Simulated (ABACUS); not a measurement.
## ZrS: equation of state with PBE

The system is ZrS.

```
CELL_PARAMETERS angstrom
0.00000 2.62500 2.62500
2.62500 0.00000 2.62500
2.62500 2.62500 0.00000
ATOMIC_POSITIONS crystal
Zr 0.00000 0.00000 0.00000
S 0.50000 0.50000 0.50000
```

```
Program                                       : ABACUS 3.10.1
Task                                          : equation of state
Functional                                    : PBE
Potentials or basis                           : PseudoDojo NC SR 0.4.1 PBE standard
Cutoff                                        : 1361 eV
Density cutoff                                : 5442 eV
Basis                                         : DZP LCAO (the cutoffs set its grid)
k mesh                                        : 9 × 9 × 9
Occupations                                   : fermi-dirac, width 0.05 eV
Spin                                          : no spin polarisation
Orbital files                                 : Zr Zr_confined-atom_8au_3s2p2d1f.orb, S S_confined-atom_7au_2s2p1d.orb
Radial cutoff of the potentials (pseudo_rcut) : 10 bohr
SCF threshold on the density                  : 1e-07
Max SCF steps                                 : 100
Eigensolver                                   : genelpa
Mixing                                        : broyden
Mixing share                                  : 0.7
Symmetry key                                  : 1
Bands                                         : 13
```

```
Equilibrium volume                      : 17.98 Å³/atom
Bulk modulus                            : 133 GPa
Pressure derivative of the bulk modulus : 4.5
```

Energy against volume, from the lowest point:
```tsv
volume (Å³/atom)	energy (meV/atom)
17.003	24.32
17.364	9.14
17.726	1.29
18.088	0.00
18.450	4.54
18.811	14.33
19.173	28.81
```

All runs of the series together: 36 s on 4 threads of Intel(R) Xeon(R) Platinum 8488C (Sapphire Rapids), on a shared host.

Caveat: the atomic orbitals were generated for these runs and aren't a published set; the basis of atomic orbitals isn't converged, which shifts pressures, moduli and gaps.
